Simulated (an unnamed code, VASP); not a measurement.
Ta2C in VASP and in the unnamed code

```xyz
3
Lattice="3.0972 0.0000 0.0000 -1.5486 2.6823 0.0000 0.0000 0.0000 4.9241" Properties=species:S:1:pos:R:3 pbc="T T T"
Ta    0.0000    1.7882    1.2512
Ta    1.5486    0.8941    3.6729
C     0.0000    0.0000    0.0000
```

Alike in both runs: functional PBE; dispersion D3(BJ); k mesh 18 × 18 × 10; occupations gaussian, width 0.1 eV; no spin polarisation.

The unnamed code relaxed the structure, and its values are those at the end. VASP's run is a single point on that final structure, the one shown.

```csv
,VASP,unnamed code
version,VASP 6.6.1,unnamed code
potentials or method,"VASP PAW PBE potentials, release 64 (Ta_pv, C)","scalar-relativistic, plane waves, PAW"
plane-wave cutoff (eV),520,420
valence electrons in the cell,26,30
```

The unnamed code gave:

```
gap on the k mesh at the Fermi level (eV) : none
pressure (GPa)                            : 0.0
rms of the force components (eV/Å)        : 0.000
```

Problem. Estimate VASP's values.

Solution. gap on the k mesh at the Fermi level (eV): none; pressure (GPa): 0.4; rms of the force components (eV/Å): 0.018.

A gap of «none» marks a metal or a gap that the smearing closes. The two sets of potentials don't hold the same shells in valence.

Caveats: pairwise dispersion overbinds metals, which lowers pressure and volume. Spin-orbit coupling is left out, which matters for the levels of Ta.

How long it took:

|  | VASP | unnamed code |
| --- | --- | --- |
| wall time | not given | 82 s |
| run on | 1 core | 1 thread |
| processor | AMD EPYC 7R43 (Zen 3) | Arm Neoverse V1 |
| launch command | `mpirun -np 1 vasp_std > vasp.out` | `dft run input.yaml --threads 1 --pin off --max-ram 2048MiB --backend cpu --events-out ev --progress --plain --runs-dir out` |

Each time is that of a single run on a shared host, so it is rough. The unnamed code's time covers its whole relaxation, of 6 steps. The unnamed code was a development build.
